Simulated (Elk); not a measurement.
# TiB2: largest V_zz as volume scale varies

All results are calculated (Elk 11.2.3 patched). All-electron APW+lo DFT of a crystal at fixed atoms, scaled to volume_scale times the given cell; pressure positive in compression, energy less spherical unpolarised free atoms, largest_vzz the field gradient of largest size among the nuclei.

The cell before it is scaled or strained (space group P6/mmm, No. 191):
```
TiB2
1.0
      3.0292     0.0000     0.0000
     -1.5146     2.6234     0.0000
      0.0000     0.0000     3.2284
Ti B
1 2
Direct
  0.00000 0.00000 0.00000
  0.33333 0.66667 0.50000
  0.66667 0.33333 0.50000
```

Settings of every row: method all-electron APW+lo; functional PBE; relativity scalar; k mesh 12x12x10; filling fermi-dirac; smearing width 0.0816 eV; radius times cutoff 8; density cutoff 16 1/bohr; wave l max 10; potential l max 7; inner l max 3; radial mesh scale 2; empty states per atom 8; radial step 4; loop limit 120; point nuclei yes; added local orbitals none.

Atom:
```csv
element,start moment (sign of the seed field),sphere radius (Å)
Ti,0,1.0584
B,0,0.7938
B,0,0.7938
```

Limits: no gap: field gradients move with the k mesh.

```csv
row,volume scale,V (Å³/atom),largest V_zz (1e21 V/m^2)
1,0.94,8.039,1.971
2,0.96,8.21,1.944
3,0.98,8.381,1.917
4,0.99,8.466,1.905
5,1,8.552,1.892
6,1.01,8.637,?
7,1.02,8.723,1.868
8,1.04,8.894,1.846
9,1.06,9.065,1.824
```

Question: what largest V_zz should row 6 give?

Worked fit of largest V_zz. Take t = volume scale − 1. The shown rows have t = -0.06, -0.04, -0.02, -0.01, 0, 0.02, 0.04, 0.06. Least squares give largest V_zz = 1.8922 − 1.225 × t + 1.51 × t² 1e21 V/m^2; a straight line predicts inner rows, each left out in turn, worse (root mean square 0.0019 against 0.00045 1e21 V/m^2). All shown rows lie on it to the printed digit. The withheld row has t = 0.01, so the fit gives 1.8922 − 1.225 × (0.01) + 1.51 × (0.01)² = 1.880 1e21 V/m^2.

The calculation gave 1.88 1e21 V/m^2. The fit meets it to the printed digit.

Timing: 9 timed runs behind this (inputs of 3 atoms) took 66 s to 2.3 min of wall time each (median 1.8 min), on one thread of Arm Neoverse V2 or Intel Xeon 6975P-C (Granite Rapids). Launch command: `OMP_NUM_THREADS=1 elk`. The hosts were shared with other jobs.
